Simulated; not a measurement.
BaBrF (P4/nmm), zone-centre modes

The calculation used an electronic-structure code, DFT PBEsol, scalar-relativistic, plane waves, PAW. Settings: plane waves to 420 eV, k-mesh 6×6×4 (Γ-centred), Gaussian smearing 0.05 eV. No spin polarisation.

The undisturbed cell (relaxed at this level; it needn't be the usual structure):

```xyz
6
Lattice="4.4575 0.0000 0.0000 0.0000 4.4575 0.0000 0.0000 0.0000 7.3885" Properties=species:S:1:pos:R:3 pbc="T T T"
Ba    2.2287    0.0000    1.4177
Ba    0.0000    2.2287    5.9708
Br    2.2287    0.0000    4.7892
Br    0.0000    2.2287    2.5993
F     0.0000    0.0000    0.0000
F     2.2287    2.2287    0.0000
```

Harmonic modes by finite displacements of 0.02 Å, without the LO–TO term.

Task: At this geometry, is the structure stable against these modes?

Result: Yes: no mode is imaginary beyond 10 cm⁻¹, and only the three translations lie near zero.

Task: List the wavenumbers in cm⁻¹.

Result: 0, 0, 0, 73, 73, 93, 93, 93, 101, 106, 106, 124, 196, 196, 206, 232, 232, 263.

Cost: 1 run of about 1.2 core-minutes, on Intel Xeon Platinum 8375C (Ice Lake) (shared hosts).